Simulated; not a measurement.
# YSi2Ir2: properties at the relaxed cell

One table from this session's results is given with a row withheld; the runs are named, their logs left out.

Program: an electronic-structure code. Level of theory: DFT PBE, scalar-relativistic, plane waves, PAW. These are calculated values, not measurements.

### The system as given

Symmetry: P4/nmm, No. 129, tetragonal system. Conventional cell: a = 4.133 Å, b = 4.133 Å, c = 9.847 Å, α = 90.00°, β = 90.00°, γ = 90.00°. Y (site symmetry 4mm) is surrounded by 8 Ir at 3.14 to 3.25 Å and 8 Si at 3.17 to 3.18 Å. Around Si (site symmetry -4m2) lie 4 Ir at 2.42 Å and 4 Y at 3.18 Å. Around Si (site symmetry 4mm) lie 5 Ir at 2.37 to 2.44 Å and 4 Y at 3.17 Å. Ir (site symmetry -4m2) has 4 Si at 2.44 Å as nearest neighbours. Ir (site symmetry 4mm) is surrounded by 5 Si at 2.37 to 2.42 Å.

Coordinates:

```xyz
10
Lattice="4.1329 0.0000 0.0000 0.0000 4.1329 0.0000 0.0000 0.0000 9.8465" Properties=species:S:1:pos:R:3 pbc="T T T"
Y     2.0665    0.0000    2.5067
Y     0.0000    2.0665    7.3399
Si    0.0000    0.0000    4.9233
Si    2.0665    2.0665    4.9233
Si    2.0665    0.0000    8.5570
Si    0.0000    2.0665    1.2895
Ir    0.0000    0.0000    0.0000
Ir    2.0665    2.0665    0.0000
Ir    2.0665    0.0000    6.1848
Ir    0.0000    2.0665    3.6617
```

This cell was relaxed beforehand with the same method: volume 16.82 Å³/atom, gap on the mesh none (metal).

Set-up of the first run:

input.yaml

```yaml
crystal:
  lattice:
    - [4.1329171199, 0.0, 0.0]
    - [0.0, 4.1329171199, 0.0]
    - [0.0, 0.0, 9.8465384026]
  atoms:
    - { symbol: "Y", position: [0.5, 0.0, 0.254575198] }
    - { symbol: "Y", position: [0.0, 0.5, 0.745424802] }
    - { symbol: Si, position: [0.0, 0.0, 0.5] }
    - { symbol: Si, position: [0.5, 0.5, 0.5] }
    - { symbol: Si, position: [0.5, 0.0, 0.8690368401] }
    - { symbol: Si, position: [0.0, 0.5, 0.1309631599] }
    - { symbol: Ir, position: [0.0, 0.0, 0.0] }
    - { symbol: Ir, position: [0.5, 0.5, 0.0] }
    - { symbol: Ir, position: [0.5, 0.0, 0.6281237335] }
    - { symbol: Ir, position: [0.0, 0.5, 0.3718762665] }
basis:
  ecutwfc: 420
kpoints:
  mp_grid: { grid: [10, 10, 4] }
hamiltonian:
  xc: pbesol
scf:
  occupations: { method: gaussian, width: 0.1 }
output:
  forces: true
  stress: true
  eigenvalues: true
relax:
  adjacent_minimum: "off"
  f_tol: 0.005
  max_steps: 50
  cell: { stress_tol: 0.05 }
```

On the command line:

```sh
$ dft run input.yaml --threads 4 --pin off --max-ram 10240MiB --backend cpu --events-out ev --progress --plain --runs-dir out
```

Among the steps run: The cell under PBEsol; Relaxing with PBE+D3(BJ); The cell under LDA; The cell under r2SCAN.

One table of the session follows, with a row left open; its other results are not shown here.

It belongs to the step «Relaxed cells side by side». 

| functional | a (Å) | b (Å) | c (Å) | volume (Å³/atom) |
| --- | --- | --- | --- | --- |
| PBE | 4.133 | 4.133 | 9.847 | 16.82 |
| PBEsol | ? | ? | ? | ? |
| PBE+D3(BJ) | 4.092 | 4.092 | 9.768 | 16.35 |
| LDA | 4.067 | 4.067 | 9.702 | 16.05 |
| r2SCAN | 4.111 | 4.111 | 9.803 | 16.57 |

**Question.** Estimate the row for PBEsol.

As computed: a (Å): 4.091; b (Å): 4.091; c (Å): 9.770; volume (Å³/atom): 16.35. In the column «a (Å)» it lies between LDA (4.067) and PBE+D3(BJ) (4.092).

Wall-clock times with 10 atoms in the input, where recorded: PBE cell relaxation, 60 s; PBE+D3(BJ) cell relaxation, 82 s; PBEsol cell relaxation, 93 s; LDA cell relaxation, 94 s; r2SCAN cell relaxation, 2.7 min. They ran on 4 threads of Arm Neoverse V1. Each time covers all that its run computed. The hosts were shared with other jobs. The program was a development build.
